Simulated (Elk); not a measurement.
BaS: equation of state with LDA

BaS:

```
Ba S
1.0
     0.00000    3.19375    3.19375
     3.19375    0.00000    3.19375
     3.19375    3.19375    0.00000
Ba S
1 1
Cartesian
  0.0000 0.0000 0.0000
  3.1938 3.1938 3.1938
```

* Program: Elk 11.2.3 (patched build)
* Task: equation of state
* Functional: LDA
* Potentials or basis: APW+lo converged
* rgkmax: 10
* k mesh: 7 × 7 × 7
* Occupations: fermi-dirac, width 0.05 eV
* Spin: no spin polarisation
* Local orbitals added to the species files: ["Ba f", "S d"]
* Muffin-tin radii: Ba 2.8, S 2.2 bohr
* gmaxvr: 20
* lmaxapw: 10
* lmaxo: 8
* nrmtscf: 1.5
* nxlo: 2
* lorbcnd: yes
* nempty: 8
* epspot: 1e-06
* epsengy: 1e-05
* maxscl: 120
* tforce: yes

```json
{
 "Equilibrium volume": "30.84 Å³/atom",
 "Bulk modulus": "51 GPa",
 "Pressure derivative of the bulk modulus": "4.5"
}
```

Energy against volume, from the lowest point:
```
volume (Å³/atom)  energy (meV/atom)
          30.622               0.00
          31.273               0.73
          31.925               5.49
          32.576              13.85
          33.228              25.42
          33.879              39.84
          34.531              56.80
```

All runs of the series together: 4.4 min on 2 threads of Arm Neoverse V2, on a shared host.

The run has no spin-orbit coupling, so splittings on Ba are missing. LDA usually gives volumes a few per cent too small.
